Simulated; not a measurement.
**Field gradients of Li2Ge2O5 from run to run**

Cell of run 1: a Materials Project structure (computed, not necessarily an observed phase).

Space group Ccc2 (No. 37); a = 5.9417, b = 15.2926, c = 4.9491 Å.

```csv
site,Wyckoff,site symmetry,x,y,z
Li,8d,1,0.8509,0.0555,0.3952
Ge,8d,1,0.6608,0.1457,0.9011
O9,8d,1,0.1599,0.0661,0.5090
O11,4c,..2,0.7500,0.7500,0.4944
O14,8d,1,0.6138,0.8654,0.0474
```

One atom of each set is listed; the run and its k-mesh use a cell of 18 atoms with edges of 8.20, 8.20, 4.95 Å.

All runs are DFT with the program (plane waves and PAW, scalar-relativistic unless spin–orbit coupling is named, Γ-centred meshes, Fermi–Dirac smearing where given) in this cell.

Run 1: PBE, atoms as given; 420 eV, 4×4×4 k-points, smearing 0.02 eV.
Run 2: r2SCAN, atoms as given; 500 eV, 4×4×4 k-points, smearing 0.02 eV.
Run 3: PBE, atoms as given; 300 eV, 4×4×4 k-points, smearing 0.02 eV; this cutoff lies below the one recommended for these PAW files.

Problem. What does each run give, and what moves the gradients most?

Solution. 

```
run   Ge V_zz (η)   O9 V_zz (η)  O11 V_zz (η)  O14 V_zz (η)
  1  -9.07 (0.37)  10.40 (0.05)  13.83 (0.31)  10.68 (0.84)
  2  -9.42 (0.37)  10.30 (0.04)  13.66 (0.32)  10.66 (0.83)
  3  -9.04 (0.36)  10.13 (0.05)  13.30 (0.32)  10.18 (0.84)
```

V_zz in 10²¹ V/m²; 4 of the 5 sets of like atoms are followed. Against run 1, the gradient tensors on these sites move by at most 0.36 in run 2 (Ge), 0.53 in run 3 (O11). Taken one at a time, the cutoff moves the tensors on these sites by up to 0.53 (largest principal value of the change, on O11), the functional (r2SCAN with its higher cutoff) by 0.36 (Ge).

In runs 1, 3 the atoms aren't at the calculated equilibrium (largest force 0.40, 0.61 eV/Å). The cell isn't the equilibrium one in runs 1, 3 (calculated pressure 5, 6 GPa), and the entry's cell may itself be off.

Cost: 3 timed runs behind this (inputs of 18 atoms) took 37 to 90 s of wall time each, on one thread of Arm Neoverse V2. Launch command: `dft run input.yaml --threads 1 --pin off --max-ram 2560MiB --backend cpu --events-out ev --progress --plain --runs-dir out`. The hosts were shared, so the times are rough. The program was a development build.
